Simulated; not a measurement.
Write the native input for the program that does the following.

```yaml
Task: density of states
Functional: PBEsol
Potentials_or_basis: built-in PAW
Cutoff: "420 eV (not typed: the program's choice for these potentials)"
k_mesh: 6 × 6 × 6
Occupations: fermi-dirac, width 0.05 eV
Spin: no spin polarisation
```

The system is La3AlN.

```
La Al N
1.0
     5.09752    0.00000    0.00000
     0.00000    5.09752    0.00000
     0.00000    0.00000    5.09752
La Al N
3 1 1
Direct
  0.50000 0.00000 0.50000
  0.00000 0.50000 0.50000
  0.50000 0.50000 0.00000
  0.00000 0.00000 0.00000
  0.50000 0.50000 0.50000
```

The cell comes from a database or a generator and needn't be the stable form of this composition.

These files were run (other wordings do the same):

input.yaml

```yaml
crystal:
  lattice:
    - [5.0975180767, 0.0, 0.0]
    - [0.0, 5.0975180767, 0.0]
    - [0.0, 0.0, 5.0975180767]
  atoms:
    - { symbol: La, position: [0.5, 0.0, 0.5] }
    - { symbol: La, position: [0.0, 0.5, 0.5] }
    - { symbol: La, position: [0.5, 0.5, 0.0] }
    - { symbol: Al, position: [0.0, 0.0, 0.0] }
    - { symbol: "N", position: [0.5, 0.5, 0.5] }
hamiltonian:
  xc: pbesol
  pseudopotentials: { kind: paw }
kpoints:
  mp_grid: { grid: [6, 6, 6] }
scf:
  occupations: { method: fermi_dirac, width: 0.05 }
  n_extra_bands: 12
output:
  forces: true
  stress: true
  eigenvalues: true
  dos: { projected: false, de: 0.05, nscf_kmesh: { grid: [9, 9, 9] } }
```

Potentials or basis: built-in PAW.

Launch:

```console
$ dft run input.yaml --threads 2 --pin off --max-ram 5632MiB --backend cpu --events-out ev --progress --plain --runs-dir out
```

It gave:

```yaml
Pressure: -2.7 GPa
Band_gap_on_the_k_mesh: none (metal or under the smearing width)
Density_of_states_at_the_Fermi_level: 3.10 states/eV per cell
```

Caveat: the PAW data sets come from PBE, with cores solved anew for the run's functional, which leaves a small shift of forces and pressure.

Wall time 5.1 s on 2 threads of Intel(R) Xeon(R) Platinum 8259CL CPU @ 2.50GHz (Skylake/Cascade Lake), with other jobs on the host, peak memory 0.49 GiB.
